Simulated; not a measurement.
LaMg, vacancy hop by nudged elastic band

Run with:

```bash
dft run input.yaml --threads 4 --pin off --max-ram 8192MiB --backend cpu --events-out ev --progress --plain --runs-dir out
```

The input file (plane waves):

```yaml
crystal:
  lattice:
    - [8.015696, 0.0, 0.0]
    - [0.0, 8.015696, 0.0]
    - [0.0, 0.0, 8.015696]
  atoms:
    - { symbol: Mg, position: [0.24996825, 0.25081155, 0.24736185] }
    - { symbol: La, position: [-0.00354076, 0.00393308, 0.00254139] }
    - { symbol: Mg, position: [0.25024601, 0.2539525, 0.74959769] }
    - { symbol: Mg, position: [0.24780675, 0.75047088, 0.2514651] }
    - { symbol: La, position: [0.00298354, 0.49839808, 0.00353785] }
    - { symbol: Mg, position: [0.25317371, 0.74995748, 0.74731245] }
    - { symbol: La, position: [-8.959e-05, 0.50080336, 0.49644141] }
    - { symbol: Mg, position: [0.7453064, 0.24833357, 0.25038] }
    - { symbol: La, position: [0.49913843, -0.00022227, -0.00446174] }
    - { symbol: Mg, position: [0.74798877, 0.25086242, 0.75265596] }
    - { symbol: La, position: [0.49787425, 0.00025895, 0.4992771] }
    - { symbol: Mg, position: [0.751469, 0.74616602, 0.24795732] }
    - { symbol: La, position: [0.50464556, 0.50264833, -0.00225254] }
    - { symbol: Mg, position: [0.75140589, 0.74722368, 0.74192981] }
    - { symbol: La, position: [0.50073621, 0.49956151, 0.49611932] }
kpoints:
  mp_grid: { grid: [2, 2, 2] }
magnetization:
  spin_polarized: false
scf:
  occupations: { method: fermi_dirac, width: 0.1 }
hamiltonian:
  pseudopotentials: { kind: paw }
  xc: pbe
basis:
  ecutwfc: 420
neb:
  images: 3
  relax_end_points: true
  climbing: true
  f_tol: 0.1
  max_iterations: 40
  order_check: false
  final_atoms:
    - { symbol: Mg, position: [0.24996825, 0.25081155, 0.24736185] }
    - { symbol: La, position: [-0.00354076, 0.00393308, 0.00254139] }
    - { symbol: Mg, position: [0.25024601, 0.2539525, 0.74959769] }
    - { symbol: Mg, position: [0.24780675, 0.75047088, 0.2514651] }
    - { symbol: La, position: [0.00298354, 0.49839808, 0.00353785] }
    - { symbol: Mg, position: [0.25317371, 0.74995748, 0.74731245] }
    - { symbol: La, position: [-8.959e-05, 0.50080336, 0.49644141] }
    - { symbol: Mg, position: [0.7453064, 0.24833357, 0.25038] }
    - { symbol: La, position: [0.49913843, -0.00022227, -0.00446174] }
    - { symbol: Mg, position: [0.74798877, 0.25086242, 0.75265596] }
    - { symbol: La, position: [0.00107372, -0.00548161, 0.49818322] }
    - { symbol: Mg, position: [0.751469, 0.74616602, 0.24795732] }
    - { symbol: La, position: [0.50464556, 0.50264833, -0.00225254] }
    - { symbol: Mg, position: [0.75140589, 0.74722368, 0.74192981] }
    - { symbol: La, position: [0.50073621, 0.49956151, 0.49611932] }
```

Origin of the cell: a database entry, scaled a little.

The cell is 2×2×2 cells of LaMg with one La taken out; atom 11 (La) hops into the empty site, 3.98 Å away before the end points are relaxed. All atoms were shaken by about 0.02 Å first.

Output (shortened):

```
Warning: neb: disabling space-group detection — the band's intermediate images generally break the endpoint symmetry, so no spatial operation reduces the k-mesh or symmetrises the density, ex […]
Pseudopotentials: kind: paw
Pseudopotential: Mg, paw, valence charge 10, recommended cutoff 420 eV (normal), Mg.paw
Pseudopotential: La, paw, valence charge 11, recommended cutoff 420 eV (normal), La.paw
Functional definition: PBE
  exchange = pbe_x(kappa = kappa, mu = beta*pi^2/3)
  correlation = pbe_c(beta = beta)
parallel-image band execution: 3 concurrent image workers
NEB image 0
Crystal: 15 atoms, lattice volume = 515.020 Å³
Basis set: ecut = 420 eV, 10059 PW (Γ), exchange–correlation on 108×108×108 points (8 copies of the dense FFT grid, shifted against one another)
Bands: 95, of which v1, the nominal top of the filled ones, is band 79 counted from 1 (78 counted from 0)
[… 6 lines left out …]
Initial density: superposition of atomic densities (neutral atoms: chi_scale 0, normalization atom), corrected by the library's trained network
Functional: x = pbe(κ = 0.804, μ = 0.219515), c = pbe(β = 0.066725)
SCF iter   1: F=—  HF=-59141.106081 eV  Δρ=2.52e-3  dr2=1.24e-1
SCF iter   2: F=—  HF=-59141.107918 eV  Δρ=9.20e-4  dr2=5.61e-3
SCF iter   3: F=—  HF=-59141.108270 eV  Δρ=4.74e-4  dr2=2.75e-3
[… 2 lines left out …]
SCF iter   6: F=—  HF=-59141.107949 eV  Δρ=1.48e-5  dr2=2.63e-6
SCF iter   7: F=—  HF=-59141.107949 eV  Δρ=5.20e-6  dr2=2.26e-7
SCF iter   8: F=-59141.107949 eV  HF=-59141.107949 eV  Δρ=1.30e-6  dr2=1.14e-8
NEB iter   1: max|band force component| = 1.554e0 eV/Å  barrier→ = 3.2544 eV  barrier← = 3.2544 eV  Δτ_max = 0.2000 Å  (49 SCF iters)
NEB iter   2: max|band force component| = 8.728e-1 eV/Å  barrier→ = 1.8106 eV  barrier← = 1.8106 eV  Δτ_max = 0.2000 Å  (29 SCF iters)
NEB iter   3: max|band force component| = 4.613e-1 eV/Å  barrier→ = 0.9407 eV  barrier← = 0.9407 eV  CI = image 2  Δτ_max = 0.2000 Å  (30 SCF iters)
NEB iter   4: max|band force component| = 1.290e-1 eV/Å  barrier→ = 0.5991 eV  barrier← = 0.5991 eV  CI = image 2  Δτ_max = 0.0491 Å  (30 SCF iters)
NEB iter   5: max|band force component| = 1.517e-2 eV/Å  barrier→ = 0.5746 eV  barrier← = 0.5746 eV  CI = image 2  Δτ_max = 0.0000 Å  (22 SCF iters)
--- NEB band (5 images, 5 band iterations, 160 SCF iterations, 56 more in tests of the images' electronic states and relaxations of end points) ---
  forward barrier  = 0.574605 eV
  backward barrier = 0.574588 eV
  lagrangian_above_aufbau_ev (what the smearing adds, to first order; not taken off the barriers): saddle image -0.337068 eV, end points -0.322195 and -0.322169 eV
  climbing image's point = of an order that was not read
  energies are F+E_penalty+E_count in eV, relative to image 0
  image     s (Å)  Δ vs image 0  max|band force component| (eV/Å)
      0    0.0000      0.000000                                 —
      1    1.3747      0.053086                          1.260e-2
  *   2    2.7497      0.574605                          1.517e-2
      3    4.1250      0.052900                          1.284e-2
      4    5.4999      0.000016                                 —
```

The converged band:

| image | path over all atoms (Å) | ΔF (eV) | La x | y | z (Å) |
| --- | --- | --- | --- | --- | --- |
| 0 | 0.00 | 0.000 | 4.01 | 0.00 | 4.00 |
| 1 | 1.37 | 0.053 | 3.32 | 0.00 | 4.00 |
| 2 | 2.75 | 0.575 | 2.00 | 0.00 | 4.00 |
| 3 | 4.13 | 0.053 | 0.68 | 0.00 | 4.00 |
| 4 | 5.50 | 0.000 | 0.00 | 0.00 | 4.00 |

Relaxed start, forces in eV/Å:

```xyz
15
Lattice="8.016 0.000 0.000 0.000 8.016 0.000 0.000 0.000 8.016" Properties=species:S:1:pos:R:3:forces:R:3 pbc="T T T" image=0
Mg    1.931    1.920    2.062   -0.001    0.000    0.000
La   -0.002    0.002   -0.018    0.001    0.000    0.002
Mg    1.935    1.930    5.934    0.000   -0.001    0.000
Mg    1.907    6.103    2.088   -0.001    0.001    0.000
La   -0.002    4.017   -0.006    0.000   -0.001   -0.001
Mg    1.910    6.093    5.907    0.000    0.000   -0.001
La    0.000    3.985    3.995    0.000    0.000    0.000
Mg    6.084    1.919    2.065    0.001   -0.001    0.000
La    4.009   -0.015   -0.011   -0.001    0.000    0.000
Mg    6.080    1.929    5.930    0.000   -0.001    0.000
La    4.005    0.003    4.000    0.000   -0.001   -0.001
Mg    6.108    6.104    2.091    0.002    0.001    0.001
La    4.009    4.021   -0.008   -0.001    0.001    0.001
Mg    6.105    6.094    5.904    0.000    0.000   -0.001
La    4.007    4.015    3.992    0.000    0.000    0.000
```

Highest image (2), forces in eV/Å:

```xyz
15
Lattice="8.016 0.000 0.000 0.000 8.016 0.000 0.000 0.000 8.016" Properties=species:S:1:pos:R:3:forces:R:3 pbc="T T T" image=2
Mg    2.013    2.373    1.624    0.002    0.012   -0.013
La    0.002    0.009   -0.012    0.008    0.004    0.000
Mg    2.015    2.372    6.369    0.002    0.012    0.012
Mg    1.994    5.642    1.623   -0.002   -0.014   -0.014
La   -0.426    4.000   -0.011   -0.009   -0.002   -0.001
Mg    1.995    5.643    6.370   -0.002   -0.014    0.013
La    0.002    3.994    3.997    0.007   -0.003    0.001
Mg    5.997    1.626    2.373   -0.003    0.012   -0.015
La    4.007   -0.009   -0.010   -0.008   -0.002    0.001
Mg    5.995    1.626    5.622   -0.003    0.014    0.014
La    2.004   -0.003    3.995    0.000    0.006    0.002
Mg    6.029    6.391    2.371    0.003   -0.013   -0.011
La    4.435    4.018   -0.010    0.009   -0.001   -0.001
Mg    6.027    6.392    5.623    0.003   -0.015    0.010
La    4.007    4.023    3.996   -0.007    0.005    0.000
```

Relaxed end, forces in eV/Å:

```xyz
15
Lattice="8.016 0.000 0.000 0.000 8.016 0.000 0.000 0.000 8.016" Properties=species:S:1:pos:R:3:forces:R:3 pbc="T T T" image=4
Mg    2.090    1.918    2.072    0.001   -0.001    0.000
La    0.000   -0.003   -0.011    0.000   -0.001    0.001
Mg    2.088    1.922    5.922    0.000    0.000    0.000
Mg    2.089    6.095    2.077    0.000    0.001    0.001
La    0.001    4.008   -0.009    0.000    0.000   -0.001
Mg    2.086    6.091    5.916    0.000    0.001    0.000
La    0.001    4.005    3.994    0.001   -0.002    0.000
Mg    5.928    1.917    2.075   -0.001    0.000    0.000
La    4.010   -0.005   -0.015   -0.001    0.003    0.001
Mg    5.930    1.921    5.919    0.000    0.000    0.000
La    0.003    0.003    3.997    0.000   -0.003    0.001
Mg    5.929    6.096    2.080   -0.001    0.001    0.000
La    4.011    4.009   -0.009   -0.001    0.000   -0.001
Mg    5.931    6.092    5.913    0.000    0.001   -0.001
La    4.008    4.004    3.996    0.002    0.001   -0.001
```

Barrier of this path: 0.57 eV forwards, 0.57 eV backwards, after 5 band iterations.

Caveats: no moments, though an odd count or open d shells may carry them; no spin-orbit coupling, though heavy elements are present; the k mesh is coarse if the cell is a metal; a small cell with a neutral vacancy and no spin, whose shape can make like sites unlike; the cell is held at a rescaled volume, and strain moves barriers; the hop was drawn among near neighbours and need not be the easiest path; few images and a loose tolerance, and neither the top nor the ends were tested for their order.

The run took 3.2 min on 4 threads of Arm Neoverse V2, with other jobs on the host, peak memory 2.2 GiB, from the program's own first density.
